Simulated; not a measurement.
# Nb2AsC (P6_3/mmc): single point with PBE0

Aim: the single point of Nb2AsC with PBE0.

Everything below comes from runs of the program. Logs are shortened: lines on timing, memory, paths and dates and some standing lists are left out, and cuts for length are marked.

### Step 1. The crystal as given

Symmetry: P6_3/mmc, No. 194, hexagonal system. Conventional cell: a = 3.357 Å, b = 3.357 Å, c = 11.932 Å, α = 90.00°, β = 90.00°, γ = 120.00°. Nb (site symmetry 3m) is surrounded by 3 C at 2.24 Å. As (site symmetry -6m2) has 6 Nb at 2.68 Å as nearest neighbours. Around C (site symmetry -3m) lie 6 Nb at 2.24 Å.

The cell comes from a database or a generator and needn't be the stable form of this composition.

### Step 2. Single point, PBE0

Input file input:

```
crystal:
  lattice:
    - [3.3572416771, 0.0, 0.0]
    - [-1.6786208385, 2.907456579, 0.0]
    - [0.0, 0.0, 11.93195637]
  atoms:
    - { symbol: Nb, position: [0.3333333333, 0.6666666667, 0.09466616] }
    - { symbol: Nb, position: [0.6666666667, 0.3333333333, 0.59466616] }
    - { symbol: Nb, position: [0.6666666667, 0.3333333333, 0.90533384] }
    - { symbol: Nb, position: [0.3333333333, 0.6666666667, 0.40533384] }
    - { symbol: As, position: [0.3333333333, 0.6666666667, 0.75] }
    - { symbol: As, position: [0.6666666667, 0.3333333333, 0.25] }
    - { symbol: C, position: [0.0, 0.0, 0.0] }
    - { symbol: C, position: [0.0, 0.0, 0.5] }
hamiltonian:
  xc: pbe0
  pseudopotentials: { kind: paw }
kpoints:
  mp_grid: { grid: [6, 6, 2] }
scf:
  occupations: { method: fermi_dirac, width: 0.05 }
output:
  forces: true
  stress: true
  eigenvalues: true
```

Potentials or basis: built-in PAW.

What it wrote:

```text
Warning: output.stress: scf.convergence.dr2_threshold = 1e-7 eV (the SCF's general default) is looser than the 8e-10 eV advised for a printed stress (1e-10 eV for each atom of the cell: 8). What an SCF threshold leaves in a stress goes as its square root, and in the free energy as the threshold itself, and one threshold admits the most on a small cell: of the crystals measured, under no hybrid functional and no lock of the moments, on runs that ended without the residual-converged pass, on stresses that held no estimate of that error, the worst erred by over 100 MPa in a component at 1e-7 eV an atom and by under 5 at 1e-10. Set scf.convergence.dr2_threshold to 8e-10 eV or tighter. The threshold is an SCF's pass mark: one that does not reach it within its budget of iterations ends unconverged, or closes short of it on a stop that the run arms, and scf.convergence.dr2_threshold's page says what that costs each kind of run
Warning: output.stress: scf.exx.energy_threshold = 1e-6 eV is looser than the 8e-8 eV advised for a stress under a hybrid functional (1e-8 eV for each atom of the cell: 8). Every SCF of the exchange loop can meet its threshold on dr2 while the loop round them stops early: no threshold on dr2 bounds what that leaves in the stress. Set scf.exx.energy_threshold to 8e-8 eV or tighter. The threshold is the loop's pass mark: a loop that does not reach it within its budget of cycles ends unconverged, and scf.exx.energy_threshold's page has the law
GPUs: using 1 of 1 available (devices: 1).
Engine: dft, x86_64-unknown-linux-gnu
Pseudopotentials: kind: paw
Pseudopotential: Nb, paw, valence charge 13, recommended cutoff 420 eV (normal), Nb.paw
Pseudopotential: As, paw, valence charge 15, recommended cutoff 420 eV (normal), As.paw
Pseudopotential: C, paw, valence charge 4, recommended cutoff 420 eV (normal), C.paw
Functional definition: PBE0
  parameter a = 0.25
  parameter kappa = 0.804
  parameter beta = 0.06672455060314922
  exchange = (1 - a)*pbe_x(kappa = kappa, mu = beta*pi^2/3) + a*exact_x
  correlation = pbe_c(beta = beta)
device memory: the entry about to start is reckoned to put 1.6 GiB on a device that reports 43.7 GiB free (of which the cap on the GPU budget leaves the run 18.0 GiB)
GPU FFT provider: cuFFT
GPU libraries: cuBLAS 13.8.2, cuFFT 12.4.0, cuSOLVER 12.3.4
Crystal: 8 atoms, lattice volume = 116.468 Å³
Basis set: ecut = 420 eV, 2283 PW (Γ), exchange–correlation on 48×48×160 points (8 copies of the dense FFT grid, shifted against one another)
Bands: 54, of which v1, the nominal top of the filled ones, is band 45 counted from 1 (44 counted from 0)
Symmetry: 24 space group operations
Space group: P63/mmc (ITA 194), of the structure as read, at distance tolerance 4.9e-5 Å
k-points: 14 of 72
Non-local potential: Nb, projectors of the file, l = 0: 3, l = 1: 2, l = 2: 2, l = 3: 1
Non-local potential: As, projectors of the file, l = 0: 2, l = 1: 2, l = 2: 3, l = 3: 1
Non-local potential: C, projectors of the file, l = 0: 2, l = 1: 2, l = 2: 1
PAW form: soft (Blöchl's): semilocal exchange-correlation on the pseudo side does not see the compensation charge
PAW frozen core: Nb, regenerated for the run's functional, and the local potential with it (the file was generated under x = pbe(κ = 0.804, μ = 0.2195149727645171), c = pbe(β = 0.06672455060314922))
PAW frozen core: As, regenerated for the run's functional, and the local potential with it (the file was generated under x = pbe(κ = 0.804, μ = 0.2195149727645171), c = pbe(β = 0.06672455060314922))
PAW frozen core: C, regenerated for the run's functional, and the local potential with it (the file was generated under x = pbe(κ = 0.804, μ = 0.2195149727645171), c = pbe(β = 0.06672455060314922))
PAW one-centre angular grid: Nb, 590 points (default); XC on 64 Gauss nodes
PAW one-centre angular grid: As, 590 points (default); XC on 64 Gauss nodes
PAW one-centre angular grid: C, 110 points (default); XC on 64 Gauss nodes
Initial density: superposition of atomic densities (neutral atoms: chi_scale 0, normalization atom), corrected by the library's trained network
Initial wavefunctions: pseudopotential atomic-orbital guess
GPU buffer pool allocated for 46080 grid points (all kernels)
GPU transforms: local potential and band sums: pruned to the plane-wave sphere, on 24×24×80
Functional: x = pbe(κ = 0.804, μ = 0.2195149727645171), c = pbe(β = 0.06672455060314922), warm-up for x = 0.75 pbe(κ = 0.804, μ = 0.2195149727645171) + 0.25 exact, c = pbe(β = 0.06672455060314922)
SCF iter   1: F=—  HF=-28428.559192 eV  |F-HF|=—  |Δ(HF+E_count)|=         —  Δρ=3.80e-3  dr2=1.96e-2  ethr=1.77e-3  ⟨swp⟩=5.1  Hψ=2952  notcnv=0
preconditioner: auto → Kerker (q_TF=auto, 2.614 Å⁻¹)  [metal: Δε(μ)=0.039 eV  Ē_g=6.919 eV  σ=0.050 eV  W_gap=0.19  n_scr=38 (ndim 8)  ℏωp=21.2 eV  f_vac=0.000  D(μ)=5.69/eV (n_scr^D=52)]
SCF iter   2: F=—  HF=-28428.560276 eV  |F-HF|=—  |Δ(HF+E_count)|=   1.08e-3  Δρ=2.24e-3  dr2=8.50e-3  ethr=2.17e-5  ⟨swp⟩=3.0  Hψ=1651  notcnv=0
iter 3 solved again at ethr=2.01e-7 eV; its pass at ethr=9.45e-6 eV (dr2=1.81e-4 eV) is discarded
SCF iter   3: F=—  HF=-28428.560343 eV  |F-HF|=—  |Δ(HF+E_count)|=   6.67e-5  Δρ=3.54e-4  dr2=1.73e-4  ethr=2.01e-7  ⟨swp⟩=4.0  Hψ=3580  notcnv=0
SCF iter   4: F=—  HF=-28428.560201 eV  |F-HF|=—  |Δ(HF+E_count)|=   1.42e-4  Δρ=1.94e-4  dr2=7.58e-5  ethr=1.92e-7  ⟨swp⟩=4.0  Hψ=1885  notcnv=0
SCF iter   5: F=—  HF=-28428.560188 eV  |F-HF|=—  |Δ(HF+E_count)|=   1.25e-5  Δρ=8.96e-5  dr2=3.07e-5  ethr=8.43e-8  ⟨swp⟩=2.4  Hψ=1410  notcnv=0
SCF iter   6: F=—  HF=-28428.560183 eV  |F-HF|=—  |Δ(HF+E_count)|=   5.46e-6  Δρ=2.55e-5  dr2=3.12e-6  ethr=3.41e-8  ⟨swp⟩=3.1  Hψ=1562  notcnv=0
SCF iter   7: F=—  HF=-28428.560182 eV  |F-HF|=—  |Δ(HF+E_count)|=   5.66e-7  Δρ=7.53e-6  dr2=1.46e-7  ethr=3.47e-9  ⟨swp⟩=3.8  Hψ=1767  notcnv=0
[... 56 lines left out ...]
Mixer restart at iter 6: flushing history
SCF iter   7: F=—  HF=-28438.046862 eV  |F-HF|=—  |Δ(HF+E_count)|=   5.49e-7  Δρ=4.88e-6  dr2=5.40e-8  ethr=1.81e-12 (applied; sched 1.00e-12)  ⟨swp⟩=5.5  Hψ=2513  notcnv=0
SCF iter   8: F=—  HF=-28438.046862 eV  |F-HF|=—  |Δ(HF+E_count)|=   8.73e-8  Δρ=3.39e-6  dr2=3.52e-8  ethr=1.91e-12 (applied; sched 1.00e-12)  ⟨swp⟩=5.0  Hψ=2667  notcnv=0
SCF iter   9: F=—  HF=-28438.046862 eV  |F-HF|=—  |Δ(HF+E_count)|=   2.68e-9  Δρ=1.58e-6  dr2=8.25e-9  ethr=1.70e-12 (applied; sched 1.00e-12)  ⟨swp⟩=4.9  Hψ=2365  notcnv=0
SCF iter  10: F=—  HF=-28438.046862 eV  |F-HF|=—  |Δ(HF+E_count)|=   7.70e-9  Δρ=1.30e-6  dr2=3.94e-9  ethr=1.52e-12 (applied; sched 1.00e-12)  ⟨swp⟩=4.8  Hψ=2064  notcnv=0
SCF iter  11: F=-28438.046862 eV  HF=-28438.046862 eV  |F-HF|=2.91e-11  |Δ(HF+E_count)|=   2.14e-9  Δρ=2.03e-7  dr2=9.80e-11  ethr=1.54e-12 (applied; sched 1.00e-12)  ⟨swp⟩=5.0  Hψ=1942  notcnv=0
SCF 4 converged in 11 iterations: F = -28438.046862 eV  dr2 = 9.80e-11
  Residual-converged pass: ⟨swp⟩=3.0  Hψ=1714  notcnv=0  max |occ|·‖R‖ = 2.5e-7 eV (tolerance 2.7e-7 eV)  dr2=9.70e-11  dr2_onsite=2.76e-12  max |Δocc| = 1.2e-13
hybrid outer 3: dexx = +3.792e-5 eV, tail = 6.97e-6 eV, Δε = 3.61e-3 eV (about 8.81e-5 eV left of the loop's levels), ΔF = 4.70e-3 eV/Å (tail 1.77e-3)
GPU FFT provider: cuFFT
GPU libraries: cuBLAS 13.8.2, cuFFT 12.4.0, cuSOLVER 12.3.4
GPU buffer pool allocated for 46080 grid points (all kernels)
GPU transforms: local potential and band sums: pruned to the plane-wave sphere, on 24×24×80
Exchange kernel: α = 0.2500, full range, Wigner–Seitz truncation, v(0) = 14125.6552 eV·Å³, q-mesh 6×6×2, nearest image of the exchange supercell L = 20.14 Å, pair-density grid 18×18×60, without the augmentation charges, whose exchange is taken in its separable form by FFT convolution over the k-point mesh (sized by the pseudopotential files, 20×20×80 at the most), smooth part of the exact exchange by density-matrix convolution in up to 4.63 GiB of GPU memory as planned if the GPU has room (build and FFT work areas not counted)
Frozen-core exchange: fock
SCF iter   1: F=—  HF=-28438.046862 eV  |F-HF|=—  |Δ(HF+E_count)|=         —  Δρ=8.49e-7  dr2=4.04e-10  ethr=2.86e-10  ⟨swp⟩=6.3  Hψ=1850  notcnv=0
preconditioner: auto → none  [insulator: Δε(μ)=0.243 eV  Ē_g=8.835 eV  σ=0.050 eV  W_gap=0.69  n_scr=38 (ndim 8)  ℏωp=21.2 eV  f_vac=0.000  D(μ)=2.81/eV (n_scr^D=6)]
SCF iter   2: F=-28438.046862 eV  HF=-28438.046862 eV  |F-HF|=1.42e-10  |Δ(HF+E_count)|=   1.12e-9  Δρ=5.01e-7  dr2=2.41e-10  ethr=1.53e-12 (applied; sched 1.00e-12)  ⟨swp⟩=4.1  Hψ=2063  notcnv=0
SCF 5 converged in 2 iterations: F = -28438.046862 eV  dr2 = 2.41e-10
  Residual-converged pass: ⟨swp⟩=3.0  Hψ=1639  notcnv=0  max |occ|·‖R‖ = 2.7e-7 eV (tolerance 2.7e-7 eV)  dr2=2.48e-10  dr2_onsite=4.06e-12  max |Δocc| = 7.8e-14
hybrid outer 4: dexx = +1.241e-9 eV, tail = 5.04e-10 eV, Δε = 1.86e-5 eV (about 2.84e-6 eV left of the loop's levels), ΔF = 2.36e-5 eV/Å (tail 1.70e-4)
hybrid SCF converged: 4 outer / 26 inner (+10 warm-up), last move |dexx| = 1.24e-9 eV, tail = 5.04e-10 eV
Stability not checked: this state was not tested for a lower state beside it, because the functional holds exact exchange (a hybrid, or Hartree-Fock), whose exchange loop this test does not read (fock_operator; see scf.lower_state_search)
Free energy (F): -28438.046862 eV
Frozen-core exchange: fock
Harris-Foulkes:  -28438.046862 eV  (|F-HF|=1.42e-10)
Internal energy: -28438.025856 eV  (E = F + TS)
E sigma→0 (E₀):  -28438.036359 eV
Entropy (-TS):   -0.021006 eV (-2.626 meV/atom)
Fermi energy:    17.235977 eV
--- Per-component energies (eV) ---
  E_band       = -809.977351
  E_kinetic    = 1954.879571
  E_local      = -5749.322313  (includes V_loc(G=0)·N_el)
  E_nonlocal   = -822.554303
  E_hartree    = 2570.949007
  E_xc         = -742.158054
  E_vxc        = -876.334128  (∫ρ·V_xc dr)
  E_exx        = -322.218172  (= α·E_x^exact, valence–valence)
  E_paw        = -16060.250119  (= ΣΔE_a)
  E_vpaw       = 185.892160  (= ΣTr[D̂ρ^β])
  E_aug_tail   = 0.000070  (compensation charges beyond the density's cutoff)
  E_ewald      = -9264.109415
  E_core_change = -3.242129  (= ΣΔE_core)
  E_smearing   = -0.021006  (= −TS)
  E_closure    = 0.000000  (closes the sum)
  Σ components = -28438.046862   (vs F -28438.046862, Δ=0.00e0)
--- Forces (eV/Å), atoms counted from 1 ---
  atom   1  Nb     0.00000000    -0.00000000    -0.35824147
  atom   2  Nb    -0.00000000     0.00000000    -0.35824147
  atom   3  Nb    -0.00000000     0.00000000     0.35824147
  atom   4  Nb     0.00000000    -0.00000000     0.35824147
  atom   5  As     0.00000000    -0.00000000     0.00000000
  atom   6  As    -0.00000000     0.00000000     0.00000000
  atom   7  C      0.00000000     0.00000000     0.00000000
  atom   8  C      0.00000000     0.00000000     0.00000000
  max |Σ_I F_I| component: 6.94e-18 eV/Å
--- Stress (GPa, compression-positive) ---
       -7.316606       0.000000       0.000000
       -0.000000      -7.316606       0.000000
        0.000000       0.000000      -7.103812
  P = ⅓ Tr σ = -7.2457 GPa (-72.457 kbar)
--- Band table (eV; the first three rows and the last of 14) ---
  k-point 0: bands = ["-42.9031", "-42.9001", "-42.7846", "-42.7814", "-22.7393", "-22.7393", "-22.7393", "-22.7393", "-22.7240", "-22.7240", "-22.7239", "-22.7239", "-22.7116", "-22.7116", "-18.0083", "-17.9411", "-17.3871", "-17.3871", "-17.3818", "-17.3818", "-17.3669", "-17.2909", "-17.2640", "-17.2640", "-17.2577", "-17.2577", "1.6187", "2.4429", "3.0866", "4.4045", "8.6403", "10.1158", "11.1648", "11.1648", "11.3955", "11.3955", "12.2896", "14.6839", "15.0466", "15.0466", "15.4261", "15.4261", "15.4789", "15.4789", "16.0323", "17.8994", "17.8994", "18.0296", "18.4549", "18.4549", "19.1680", "19.1680", "19.6649", "19.7522"]
  k-point 1: bands = ["-42.9015", "-42.9015", "-42.7829", "-42.7829", "-22.7393", "-22.7393", "-22.7393", "-22.7393", "-22.7239", "-22.7239", "-22.7239", "-22.7239", "-22.7116", "-22.7116", "-17.9761", "-17.9761", "-17.3841", "-17.3841", "-17.3841", "-17.3841", "-17.3261", "-17.3261", "-17.2605", "-17.2605", "-17.2605", "-17.2605", "1.9010", "1.9010", "3.8506", "3.8506", "9.2876", "9.2876", "11.2763", "11.2763", "11.2763", "11.2763", "13.3961", "13.3961", "15.2706", "15.2706", "15.2706", "15.2706", "16.0929", "16.0929", "16.0929", "16.0929", "17.0379", "17.0379", "19.4185", "19.4185", "19.4185", "19.4185", "20.1432", "20.1432"]
  k-point 2: bands = ["-42.8863", "-42.8832", "-42.7814", "-42.7783", "-22.7396", "-22.7395", "-22.7363", "-22.7362", "-22.7259", "-22.7257", "-22.7247", "-22.7246", "-22.7104", "-22.7103", "-17.9732", "-17.9102", "-17.5688", "-17.5446", "-17.4350", "-17.4272", "-17.3573", "-17.3399", "-17.3092", "-17.2684", "-17.2600", "-17.2557", "2.1593", "2.8090", "3.3859", "4.2743", "9.2605", "10.2483", "10.6179", "11.1099", "11.3864", "11.5850", "13.2039", "13.3564", "13.8117", "14.0187", "14.6793", "14.7010", "15.1135", "15.3704", "15.9035", "17.9582", "17.9943", "18.1205", "18.4741", "18.6781", "19.2384", "20.0343", "20.0519", "20.4285"]
  k-point 13: bands = ["-42.7989", "-42.7989", "-42.7959", "-42.7959", "-22.7344", "-22.7344", "-22.7314", "-22.7314", "-22.7303", "-22.7303", "-22.7293", "-22.7293", "-22.7063", "-22.7063", "-17.8361", "-17.8361", "-17.8120", "-17.8120", "-17.7997", "-17.7997", "-17.4716", "-17.4716", "-17.3622", "-17.3622", "-17.3289", "-17.3289", "4.0760", "4.0760", "4.6998", "4.6998", "10.3138", "10.3138", "10.6684", "10.6684", "11.0555", "11.0555", "11.7181", "11.7181", "12.4805", "12.4805", "12.4884", "12.4884", "15.8590", "15.8590", "16.6297", "16.6297", "18.2471", "18.2471", "20.0234", "20.0234", "20.5847", "20.5847", "20.7577", "20.7577"]
```

Wall time 49 s (1 × NVIDIA H100 80GB HBM3 with 2 threads of AMD EPYC 7R13 (Zen 3), shared host); peak memory 3.4 GiB.

Results:

```
Free energy            : -28438.0469 eV
Pressure               : -7.2 GPa
Largest force          : 0.358 eV/Å
Band gap on the k mesh : none (metal or under the smearing width)
```

Forces in eV/Å, atoms in the order of the input:
```
Nb   0.000  0.000 -0.358
Nb   0.000  0.000 -0.358
Nb   0.000  0.000  0.358
Nb   0.000  0.000  0.358
As   0.000  0.000  0.000
As   0.000  0.000  0.000
C    0.000  0.000  0.000
C    0.000  0.000  0.000
```

Stress tensor (GPa, compression positive):
```
-7.32  0.00  0.00
 0.00 -7.32  0.00
 0.00  0.00 -7.10
```

Levels at points of the mesh, in eV from the Fermi level:
```csv
k point,band 42,band 43,band 44,band 45,band 46,band 47,band 48,band 49
"(0.00, 0.00, 0.00)",-1.81,-1.76,-1.76,-1.20,0.66,0.66,0.79,1.22
"(0.00, 0.00, -0.50)",-1.97,-1.14,-1.14,-1.14,-1.14,-0.20,-0.20,2.18
"(0.00, -0.50, 0.00)",-3.69,-2.84,-1.60,1.72,1.94,1.94,2.31,2.33
"(0.00, -0.50, -0.50)",-3.94,-2.27,-2.27,1.89,1.89,2.33,2.33,2.58
```

Caveat: the k mesh is coarse (spacing up to 0.36 Å⁻¹), so the values aren't converged, least of all with exact exchange; the PAW data sets come from PBE, with cores solved anew for the run's functional, which leaves a small shift of forces and pressure; the thresholds are loose for stress.
